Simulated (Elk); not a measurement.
NaH: computed DOS

```
Na H
1.0
     0.00000    2.38642    2.38642
     2.38642    0.00000    2.38642
     2.38642    2.38642    0.00000
Na H
1 1
Direct
  0.00000 0.00000 0.00000
  0.50000 0.50000 0.50000
```

The conventional cell has a = 4.773 Å, b = 4.773 Å, c = 4.773 Å, α = 90.00°, β = 90.00°, γ = 90.00°. Na (atom 1) has 6 H at 2.39 Å as nearest neighbours. H (atom 2) has 6 Na at 2.39 Å as nearest neighbours.

Structure from Materials Project entry mp-23870 (possibly hypothetical), not relaxed further.

These are results of Elk 11.2.3 with local patches, DFT, PBE, all-electron APW+lo, Dirac cores, scalar-relativistic bands, not measurements.

Sampling and basis: a Γ-centred 10×10×10 k mesh, Fermi–Dirac smearing of 0.0136 eV, R·Kmax = 8 on the mean sphere radius, lmax = 10, no spin polarisation; Elk's stock basis has no local orbital for empty d or f shells, so empty levels can lie too high; no run of a second program bears this one out, and levels, gaps and moments can depend on Elk's basis and start.

States per eV and cell, averaged over 0.6 eV, from -3.9 to 5.7 eV, with energies (bin centres) from the valence-band top; empty bins are left out. The partial columns, the largest 4 alone, are parts inside the muffin-tin spheres by angular momentum, or the part between the spheres (interstitial), summed over atoms of an element.

```json
{"E (eV)": "-3.7", "total": "0.03", "interstitial": "0.02", "H s": "0.01", "Na s": "0.00", "Na p": "0.00"}
{"E (eV)": "-3.2", "total": "0.16", "interstitial": "0.10", "H s": "0.04", "Na s": "0.01", "Na p": "0.00"}
{"E (eV)": "-2.6", "total": "0.26", "interstitial": "0.16", "H s": "0.08", "Na s": "0.02", "Na p": "0.01"}
{"E (eV)": "-2.0", "total": "0.38", "interstitial": "0.23", "H s": "0.12", "Na s": "0.02", "Na p": "0.01"}
{"E (eV)": "-1.4", "total": "0.58", "interstitial": "0.33", "H s": "0.20", "Na s": "0.02", "Na p": "0.02"}
{"E (eV)": "-0.8", "total": "1.01", "interstitial": "0.55", "H s": "0.40", "Na s": "0.02", "Na p": "0.04"}
{"E (eV)": "-0.3", "total": "0.99", "interstitial": "0.50", "H s": "0.43", "Na s": "0.01", "Na p": "0.03"}
{"E (eV)": "0.3", "total": "0.05", "interstitial": "0.03", "H s": "0.02", "Na s": "0.00", "Na p": "0.00"}
{"E (eV)": "3.8", "total": "0.02", "interstitial": "0.02", "H s": "0.00", "Na s": "0.00", "Na p": "0.00"}
{"E (eV)": "4.4", "total": "0.24", "interstitial": "0.18", "H s": "0.00", "Na s": "0.04", "Na p": "0.00"}
{"E (eV)": "4.9", "total": "0.78", "interstitial": "0.59", "H s": "0.03", "Na s": "0.07", "Na p": "0.05"}
{"E (eV)": "5.5", "total": "1.23", "interstitial": "0.92", "H s": "0.07", "Na s": "0.09", "Na p": "0.09"}
```

Task: Which of the resolved shells contributes most in the top eV of the valence band?

Result: H s, with 42 % of all states there; Na p follows with 3 %.

The Elk run behind this (2 atoms in its input) needed 32 s of wall time on one thread (processor not recorded).
